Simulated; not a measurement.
Cs₃HSe₂O₈, one structure, two calculations

Cell: a Materials Project structure (computed, not necessarily an observed phase).

```cif
data_Cs3HSe2O8
_symmetry_space_group_name_H-M 'C2/m'
_symmetry_Int_Tables_number 12
_cell_length_a 11.0885
_cell_length_b 6.5125
_cell_length_c 8.6807
_cell_angle_alpha 90.000
_cell_angle_beta 111.819
_cell_angle_gamma 90.000
loop_
_atom_site_label
_atom_site_type_symbol
_atom_site_symmetry_multiplicity
_atom_site_Wyckoff_symbol
_atom_site_fract_x
_atom_site_fract_y
_atom_site_fract_z
Cs1 Cs 4 i 0.8020 0.0000 0.3901
Cs3 Cs 2 a 0.0000 0.0000 0.0000
H H 2 b 0.5000 0.0000 0.0000
Se Se 4 i 0.5711 0.0000 0.7659
O7 O 4 i 0.7129 0.0000 0.7424
O9 O 4 i 0.6030 0.0000 0.9779
O11 O 8 j 0.4851 0.7877 0.6907
```

One atom of each set is listed; the run and its k-mesh use a cell of 14 atoms with edges of 6.43, 6.43, 8.68 Å.

First run. All values are calculated (DFT, PBE, plane waves and PAW, scalar-relativistic, 420 eV cutoff, Γ-centred 4×4×3 k-points, Fermi–Dirac smearing 0.02 eV), not measured.

```json
{"site": "Cs1", "V_zz (10²¹ V/m²)": "3.73", "η": "0.32"}
{"site": "Cs3", "V_zz (10²¹ V/m²)": "5.27", "η": "0.88"}
{"site": "H", "V_zz (10²¹ V/m²)": "-0.35", "η": "0.93"}
{"site": "Se", "V_zz (10²¹ V/m²)": "5.69", "η": "0.10"}
{"site": "O7", "V_zz (10²¹ V/m²)": "18.01", "η": "0.03"}
{"site": "O9", "V_zz (10²¹ V/m²)": "15.65", "η": "0.50"}
{"site": "O11", "V_zz (10²¹ V/m²)": "17.70", "η": "0.03"}
```

Second run. The same atoms and settings, except that the functional is r2SCAN and the cutoff is 500 eV.

Task: What does the second run give?

Result: 

```csv
site,V_zz,η,change of V_zz
Cs1,3.92,0.33,+0.19
Cs3,5.64,0.98,+0.37
H,-0.28,0.58,+0.07
Se,6.45,0.11,+0.76
O7,18.68,0.03,+0.67
O9,16.25,0.50,+0.60
O11,18.40,0.02,+0.70
```

The largest change of V_zz is on Se, from 5.69 to 6.45. In per cent, |V_zz| changes by +5 to +7 on Cs, +13 on Se, +4 on O (all sites that start above 0.5). Where |V_zz| stays above 0.1, η moves most on H, from 0.93 to 0.58.

Without spin–orbit coupling (the program notes it for Cs) the gradients can shift by some per cent, and by up to a factor of two, as the program warns.
For the first run: The largest force is 0.3 eV/Å, so the atoms aren't at the calculated equilibrium and relaxing them would move these values.
For the second run: The largest force is 1.1 eV/Å, so the atoms aren't at the calculated equilibrium and relaxing them would move these values.

Time and hardware: of two timed runs behind this (inputs of 14 atoms), the shorter took 31 s of wall time and the longer 65 s, on one thread of Arm Neoverse V2. Launch command: `dft run input.yaml --threads 1 --pin off --max-ram 2560MiB --backend cpu --events-out ev --progress --plain --runs-dir out`. The hosts were shared, so the times are rough. The program was a development build.
